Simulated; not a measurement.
A plane-wave DFT run (scalar-relativistic PAW potentials unless the input names others): input and command.

```yaml
crystal:
  lattice:
    - [2.4548537087, 0.0, 0.0]
    - [-1.2274268543, 2.1259656743, 0.0]
    - [0.0, 0.0, 4.3823648565]
  atoms:
    - { symbol: Cu, position: [0.3333333333, 0.6666666667, 0.25] }
    - { symbol: Cu, position: [0.6666666667, 0.3333333333, 0.75] }
basis:
  ecutwfc: 420
kpoints:
  mp_grid: { grid: [24, 24, 14] }
hamiltonian:
  xc: pbesol
scf:
  occupations: { method: gaussian, width: 0.15 }
  convergence: { dr2_threshold: 1.0e-14 }
  max_iter: 60
output:
  forces: true
  eigenvalues: true
  stress: true
```

```bash
dft run input.yaml --threads 1 --pin off --max-ram 2560MiB --backend cpu --events-out ev --progress --plain --runs-dir out
```

Abridged log:
```
Basis set: ecut = 420 eV, 429 PW (Γ), exchange–correlation on 36×36×60 points (8 copies of the dense FFT grid, shifted against one another)
Bands: 23, of which v1, the nominal top of the filled ones, is band 19 counted from 1 (18 counted from 0)
Symmetry: 24 space group operations
k-points: 488 of 8064
SCF iter   1: F=—  HF=-13177.477327 eV  |F-HF|=—  |Δ(HF+E_count)|=         —  Δρ=2.23e-2  dr2=5.88e-2  ethr=1.77e-3  ⟨swp⟩=4.9  Hψ=41314  notcnv=0
SCF iter   2: F=—  HF=-13177.465075 eV  |F-HF|=—  |Δ(HF+E_count)|=   1.23e-2  Δρ=2.56e-3  dr2=9.35e-4  ethr=1.55e-4  ⟨swp⟩=2.1  Hψ=20758  notcnv=0  defer=84
SCF iter   3: F=—  HF=-13177.464540 eV  |F-HF|=—  |Δ(HF+E_count)|=   5.35e-4  Δρ=2.55e-3  dr2=9.52e-4  ethr=2.46e-6  ⟨swp⟩=2.7  Hψ=20865  notcnv=0  defer=84
SCF iter   4: F=—  HF=-13177.464193 eV  |F-HF|=—  |Δ(HF+E_count)|=   3.47e-4  Δρ=2.55e-4  dr2=4.98e-6  ethr=2.46e-6  ⟨swp⟩=2.5  Hψ=16362  notcnv=0  defer=84
SCF iter   5: F=—  HF=-13177.464235 eV  |F-HF|=—  |Δ(HF+E_count)|=   4.27e-5  Δρ=5.78e-5  dr2=4.99e-7  ethr=1.31e-8  ⟨swp⟩=2.0  Hψ=20457  notcnv=0  defer=84
SCF iter   6: F=—  HF=-13177.464235 eV  |F-HF|=—  |Δ(HF+E_count)|=   4.14e-7  Δρ=1.24e-5  dr2=2.63e-8  ethr=1.31e-9  ⟨swp⟩=2.6  Hψ=16590  notcnv=0  defer=84
SCF iter   7: F=—  HF=-13177.464235 eV  |F-HF|=—  |Δ(HF+E_count)|=   5.36e-9  Δρ=1.72e-6  dr2=5.64e-10  ethr=6.92e-11  ⟨swp⟩=2.2  Hψ=17833  notcnv=0  defer=84
SCF iter   8: F=—  HF=-13177.464235 eV  |F-HF|=—  |Δ(HF+E_count)|=  1.18e-10  Δρ=4.56e-7  dr2=3.56e-11  ethr=1.48e-12  ⟨swp⟩=1.4  Hψ=12357  notcnv=0  defer=84
SCF iter   9: F=—  HF=-13177.464235 eV  |F-HF|=—  |Δ(HF+E_count)|=  1.82e-12  Δρ=9.67e-8  dr2=1.60e-12  ethr=9.38e-14 (applied; sched 1.00e-12)  ⟨swp⟩=1.8  Hψ=15727  notcnv=0  defer=84
SCF iter  10: F=—  HF=-13177.464235 eV  |F-HF|=—  |Δ(HF+E_count)|=  1.82e-12  Δρ=1.80e-8  dr2=3.84e-14  ethr=4.21e-15 (applied; sched 1.00e-12)  ⟨swp⟩=1.7  Hψ=15679  notcnv=0  defer=84
SCF iter  11: F=-13177.464235 eV  HF=-13177.464235 eV  |F-HF|=0.00e0  |Δ(HF+E_count)|=  3.64e-12  Δρ=2.82e-9  dr2=8.81e-16  ethr=1.00e-12  ⟨swp⟩=4.2  Hψ=34661  notcnv=0
SCF 1 converged in 11 iterations: F = -13177.464235 eV  dr2 = 8.81e-16
SCF converged after 11 iterations
Free energy (F): -13177.464235 eV
Harris-Foulkes:  -13177.464235 eV  (|F-HF|=0.00e0)
Internal energy: -13177.453769 eV  (E = F + TS)
E sigma→0 (E₀):  -13177.459002 eV
Entropy (-TS):   -0.010466 eV (-5.233 meV/atom)
Fermi energy:    17.305396 eV
--- Forces (eV/Å), atoms counted from 1 ---
  atom   1  Cu     0.00000000     0.00000000     0.00000000
  atom   2  Cu     0.00000000     0.00000000     0.00000000
--- Stress (GPa, compression-positive) ---
        5.365027       0.000000       0.000000
        0.000000       5.365027       0.000000
        0.000000       0.000000     -10.999355
  P = ⅓ Tr σ = -0.0898 GPa (-0.898 kbar)
```

One setting here is needlessly strict: a threshold far tighter than needed (scf.convergence.dr2_threshold: not typed → 1e-14). It leaves the result as it was and can only cost iterations: the run converged in 11 SCF iterations (reference: 6) with an energy at zero smearing within 0.01 meV/atom of the reference's, pressure -0.09 GPa, largest force 0.000 eV/Å, no gap on the mesh. A reference run from the same start on usual settings converged with pressure -0.09 GPa, largest force 0.000 eV/Å, no gap on the mesh.

Time: 27 s on 1 thread of Arm Neoverse N1, with other jobs on the host, peak memory 0.45 GiB.